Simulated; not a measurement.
# CsH (Fm-3m): convergence with wavefunction cutoff

Aim: find how far wavefunction cutoff must go before the results for CsH settle, at PBE. This setting moves, with any that are tied to it; all else stays.

All numbers are computed with an electronic-structure code; they aren't measurements. Logs are shortened: lines on timing, memory, paths and dates and some standing lists are left out, and cuts for length are marked.

**1. Starting point**

It takes space group Fm-3m (No. 225, cubic). Conventional cell: a = 6.376 Å, b = 6.376 Å, c = 6.376 Å, α = 90.00°, β = 90.00°, γ = 90.00°. Cs (site symmetry m-3m) has 6 H at 3.19 Å as nearest neighbours. H (site symmetry m-3m) has 6 Cs at 3.19 Å as nearest neighbours.

**2. With wavefunction cutoff 400 eV**

Contents of input.yaml:

```yaml
crystal:
  lattice:
    - [0.0, 3.188, 3.188]
    - [3.188, 0.0, 3.188]
    - [3.188, 3.188, 0.0]
  atoms:
    - { symbol: Cs, position: [0.0, 0.0, 0.0] }
    - { symbol: H, position: [0.5, 0.5, 0.5] }
hamiltonian:
  xc: pbe
  pseudopotentials: { kind: nc, accuracy: standard }
kpoints:
  mp_grid: { grid: [6, 6, 6] }
scf:
  occupations: { method: fermi_dirac, width: 0.1 }
output:
  forces: true
  stress: true
  eigenvalues: true
basis:
  ecutwfc: "400 eV"
```

Potentials or basis: PseudoDojo standard (PBE files).

On the command line:

```sh
> dft run input.yaml --threads 2 --pin off --max-ram 5632MiB --backend cpu --events-out ev --progress --plain --runs-dir out
```

Run time: 0.45 s. Hardware: 2 threads of Arm Neoverse V1, shared host; peak memory 0.24 GiB.

What came out:

```
Free energy            : -652.1881 eV
Pressure               : 0.3 GPa
Band gap on the k mesh : 2.32 eV, direct
```

**3. With wavefunction cutoff 500 eV**

Changes to input.yaml since step 2:

```diff
@@ -20,2 +20,2 @@
 basis:
-  ecutwfc: "400 eV"
+  ecutwfc: "500 eV"
```

Potentials or basis: PseudoDojo standard (PBE files).

On the command line:

```sh
> dft run input.yaml --threads 2 --pin off --max-ram 5632MiB --backend cpu --events-out ev --progress --plain --runs-dir out
```

Wall time 0.61 s (2 threads of Arm Neoverse V1, shared host); peak memory 0.26 GiB.

What came out:

```yaml
Free_energy: -652.2567 eV
Pressure: 0.3 GPa
Band_gap_on_the_k_mesh: 2.33 eV, direct
```

**4. With wavefunction cutoff 600 eV**

Changes to input.yaml since step 3:

```diff
@@ -20,2 +20,2 @@
 basis:
-  ecutwfc: "500 eV"
+  ecutwfc: "600 eV"
```

On the command line:

```sh
> dft run input.yaml --threads 2 --pin off --max-ram 5632MiB --backend cpu --events-out ev --progress --plain --runs-dir out
```

Run time: 1.2 s. Hardware: 2 threads of Arm Neoverse V1, shared host; peak memory 0.28 GiB.

What came out:

| Property | Result |
| --- | --- |
| Free energy | -652.2803 eV |
| Pressure | 0.3 GPa |
| Band gap on the k mesh | 2.33 eV, direct |

**5. With wavefunction cutoff 700 eV**

Changes to input.yaml since step 4:

```diff
@@ -20,2 +20,2 @@
 basis:
-  ecutwfc: "600 eV"
+  ecutwfc: "700 eV"
```

On the command line:

```sh
> dft run input.yaml --threads 2 --pin off --max-ram 5632MiB --backend cpu --events-out ev --progress --plain --runs-dir out
```

Wall time 0.8 s (2 threads of Arm Neoverse V1, shared host); peak memory 0.29 GiB.

Results:

```
Free energy            : -652.2909 eV
Pressure               : 0.3 GPa
Band gap on the k mesh : 2.33 eV, direct
```

**6. With wavefunction cutoff 850 eV**

Changes to input.yaml since step 5:

```diff
@@ -20,2 +20,2 @@
 basis:
-  ecutwfc: "700 eV"
+  ecutwfc: "850 eV"
```

Potentials or basis: PseudoDojo standard (PBE files).

On the command line:

```sh
> dft run input.yaml --threads 2 --pin off --max-ram 5632MiB --backend cpu --events-out ev --progress --plain --runs-dir out
```

Wall time 1 s (2 threads of Arm Neoverse V1, shared host); peak memory 0.33 GiB.

Results (log left out):

* Free energy: -652.2967 eV
* Pressure: 0.3 GPa
* Band gap on the k mesh: 2.33 eV, direct

**7. With wavefunction cutoff 1000 eV**

Changes to input.yaml since step 6:

```diff
@@ -20,2 +20,2 @@
 basis:
-  ecutwfc: "850 eV"
+  ecutwfc: "1000 eV"
```

On the command line:

```sh
> dft run input.yaml --threads 2 --pin off --max-ram 5632MiB --backend cpu --events-out ev --progress --plain --runs-dir out
```

Run time: 1.2 s. Hardware: 2 threads of Arm Neoverse V1, shared host; peak memory 0.35 GiB.

It converged, with:

* Free energy: -652.2980 eV
* Pressure: 0.2 GPa
* Band gap on the k mesh: 2.33 eV, direct

**8. With wavefunction cutoff 1200 eV**

Changes to input.yaml since step 7:

```diff
@@ -20,2 +20,2 @@
 basis:
-  ecutwfc: "1000 eV"
+  ecutwfc: "1200 eV"
```

On the command line:

```sh
> dft run input.yaml --threads 2 --pin off --max-ram 5632MiB --backend cpu --events-out ev --progress --plain --runs-dir out
```

It took 1.7 s on 2 threads of Arm Neoverse V1, shared host; peak memory 0.41 GiB.

It converged, with:

```
Free energy            : -652.2982 eV
Pressure               : 0.2 GPa
Band gap on the k mesh : 2.33 eV, direct
```

**9. With wavefunction cutoff 1400 eV**

Changes to input.yaml since step 8:

```diff
@@ -20,2 +20,2 @@
 basis:
-  ecutwfc: "1200 eV"
+  ecutwfc: "1400 eV"
```

Potentials or basis: PseudoDojo standard (PBE files).

On the command line:

```sh
> dft run input.yaml --threads 2 --pin off --max-ram 5632MiB --backend cpu --events-out ev --progress --plain --runs-dir out
```

Wall time 2 s (2 threads of Arm Neoverse V1, shared host); peak memory 0.46 GiB.

The run converged. Its results:

```
Free energy            : -652.2982 eV
Pressure               : 0.2 GPa
Band gap on the k mesh : 2.33 eV, direct
```

**10. With wavefunction cutoff 1700 eV**

Changes to input.yaml since step 9:

```diff
@@ -20,2 +20,2 @@
 basis:
-  ecutwfc: "1400 eV"
+  ecutwfc: "1700 eV"
```

Potentials or basis: PseudoDojo standard (PBE files).

On the command line:

```sh
> dft run input.yaml --threads 2 --pin off --max-ram 5632MiB --backend cpu --events-out ev --progress --plain --runs-dir out
```

The log of the run:

```text
Warning: RAYON_NUM_THREADS=2 ignored (pool sized by the plan → 2); use --threads N
Engine: dft, aarch64-unknown-linux-gnu
Pseudopotentials: kind: nc
Pseudopotential: Cs, nc, valence charge 9, recommended cutoff 680.284656 eV (normal), Cs.nc.paw (PseudoDojo's, or run here from an input of PseudoDojo's; its table is named by hamiltonian.pseudopotentials.accuracy)
Pseudopotential: H, nc, valence charge 1, recommended cutoff 979.609905 eV (normal), H.nc.paw (PseudoDojo's, or run here from an input of PseudoDojo's; its table is named by hamiltonian.pseudopotentials.accuracy)
Functional definition: PBE
  parameter kappa = 0.804
  parameter beta = 0.06672455060314922
  exchange = pbe_x(kappa = kappa, mu = beta*pi^2/3)
  correlation = pbe_c(beta = beta)
Crystal: 2 atoms, lattice volume = 64.801 Å³
Basis set: ecut = 1700 eV, 10369 PW (Γ), exchange–correlation on 128×128×128 points (8 copies of the dense FFT grid, shifted against one another)
Bands: 9, of which v1, the nominal top of the filled ones, is band 5 counted from 1 (4 counted from 0)
Symmetry: 48 space group operations
Space group: Fm-3m (ITA 225), of the structure as read, at distance tolerance 4.0e-5 Å
k-points: 16 of 216
Non-local potential: Cs, projectors of the file, l = 0: 2, l = 1: 2, l = 2: 2, l = 3: 2
Non-local potential: H, projectors of the file, l = 0: 2, l = 1: 1
Initial density: superposition of atomic densities (chi_scale 0.1, normalization cell, long waves kept (reshape's long-wave potential 0.00 eV rms))
Initial wavefunctions: pseudopotential atomic-orbital guess
Functional: x = pbe(κ = 0.804, μ = 0.2195149727645171), c = pbe(β = 0.06672455060314922)
SCF iter   1: F=—  HF=-652.859526 eV  |F-HF|=—  |Δ(HF+E_count)|=         —  Δρ=3.90e-2  dr2=1.65e0  ethr=3.10e-3  ⟨swp⟩=8.6  Hψ=1456  notcnv=0
preconditioner: auto → none  [insulator: Δε(μ)=3.710 eV  Ē_g=11.304 eV  σ=0.100 eV  W_gap=1.00  n_scr=14 (ndim 8)  ℏωp=13.0 eV  f_vac=0.000  D(μ)=0.00/eV (n_scr^D=0)  ε∞_Penn≈2.3]
SCF iter   2: F=—  HF=-652.278201 eV  |F-HF|=—  |Δ(HF+E_count)|=   5.81e-1  Δρ=5.92e-3  dr2=3.94e-2  ethr=3.10e-3  ⟨swp⟩=3.7  Hψ=428  notcnv=0
SCF iter   3: F=—  HF=-652.291425 eV  |F-HF|=—  |Δ(HF+E_count)|=   1.32e-2  Δρ=3.27e-3  dr2=5.87e-3  ethr=3.94e-4  ⟨swp⟩=2.4  Hψ=366  notcnv=0
SCF iter   4: F=—  HF=-652.298295 eV  |F-HF|=—  |Δ(HF+E_count)|=   6.87e-3  Δρ=5.33e-4  dr2=2.19e-4  ethr=5.87e-5  ⟨swp⟩=2.1  Hψ=258  notcnv=0
SCF iter   5: F=—  HF=-652.298387 eV  |F-HF|=—  |Δ(HF+E_count)|=   9.17e-5  Δρ=8.71e-5  dr2=3.63e-6  ethr=2.19e-6  ⟨swp⟩=2.0  Hψ=218  notcnv=0
SCF iter   6: F=—  HF=-652.298363 eV  |F-HF|=—  |Δ(HF+E_count)|=   2.40e-5  Δρ=1.67e-5  dr2=1.81e-7  ethr=3.63e-8  ⟨swp⟩=2.2  Hψ=231  notcnv=0
SCF iter   7: F=-652.298363 eV  HF=-652.298363 eV  |F-HF|=6.78e-9  |Δ(HF+E_count)|=   5.78e-9  Δρ=4.65e-6  dr2=1.09e-8  ethr=1.00e-9  ⟨swp⟩=10.5  Hψ=1158  notcnv=0
SCF 1 converged in 7 iterations: F = -652.298363 eV  dr2 = 1.09e-8
SCF converged after 7 iterations
Free energy (F): -652.298363 eV
Harris-Foulkes:  -652.298363 eV  (|F-HF|=6.78e-9)
Internal energy: -652.298362 eV  (E = F + TS)
E sigma→0 (E₀):  -652.298362 eV
Entropy (-TS):   -0.000001 eV (-0.001 meV/atom)
Fermi energy:    4.497993 eV
--- Per-component energies (eV) ---
  E_band       = -60.164945
  E_kinetic    = 155.016431
  E_local      = -337.798713  (includes V_loc(G=0)·N_el)
  E_nonlocal   = 86.746016
  E_hartree    = 87.385105
  E_xc         = -196.962472
  E_vxc        = -138.900302  (∫ρ·V_xc dr)
  E_ewald      = -446.684729
  E_smearing   = -0.000001  (= −TS)
  E_closure    = 0.000000  (closes the sum)
  Σ components = -652.298363   (vs F -652.298363, Δ=0.00e0)
--- Forces (eV/Å), atoms counted from 1 ---
  atom   1  Cs     0.00000000     0.00000000     0.00000000
  atom   2  H      0.00000000    -0.00000000    -0.00000000
  max |Σ_I F_I| component: 1.75e-30 eV/Å
--- Stress (GPa, compression-positive) ---
        0.249271      -0.000000      -0.000000
        0.000000       0.249271       0.000000
       -0.000000       0.000000       0.249271
  P = ⅓ Tr σ = 0.2493 GPa (2.493 kbar)
--- Band table (eV; the first three rows and the last of 16) ---
  k-point 0: bands = ["-18.1094", "-4.5701", "-4.5701", "-4.5701", "1.6236", "8.5570", "8.5570", "8.5570", "9.2051"]
  k-point 1: bands = ["-18.0905", "-4.8017", "-4.5935", "-4.5935", "2.0210", "7.7008", "8.6959", "8.6959", "9.0351"]
  k-point 2: bands = ["-18.0520", "-5.2112", "-4.6395", "-4.6395", "2.8333", "6.3111", "8.3537", "8.3537", "9.6377"]
  k-point 15: bands = ["-18.0079", "-5.1707", "-4.9537", "-4.8706", "2.4837", "7.0161", "8.1900", "8.9543", "11.5879"]
```

Run time: 2.7 s. Hardware: 2 threads of Arm Neoverse V1, shared host; peak memory 0.53 GiB.

What came out:

- Free energy: -652.2984 eV
- Pressure: 0.2 GPa
- Band gap on the k mesh: 2.33 eV, direct

**11. Summary**

```
wavefunction cutoff  energy less the tightest run, at zero smearing (meV/atom)  gap on the mesh (eV)  SCF cycles  CPU time (s)  peak memory (GiB)
             400 eV                                                      55.15                 2.316           7          0.79               0.24
             500 eV                                                      20.82                 2.326           7           1.1               0.26
             600 eV                                                       9.04                 2.329           7           1.8               0.28
             700 eV                                                       3.74                 2.332           7           1.5               0.29
             850 eV                                                       0.83                 2.333           7           1.9               0.33
            1000 eV                                                       0.17                 2.333           7           2.2               0.35
            1200 eV                                                       0.09                 2.333           7           3.3               0.41
            1400 eV                                                       0.06                 2.333           7             4               0.46
            1700 eV                                                       0.00                 2.333           7           5.3               0.53
```

Against the tightest run, the energy stays within 1 meV/atom from 850 eV on; the gap on the mesh stays within 0.01 eV from 500 eV on. The tightest run that finished is the yardstick and may itself not be fully converged.

Caveats: spin-orbit coupling is left out, which moves the levels of the heavy elements.
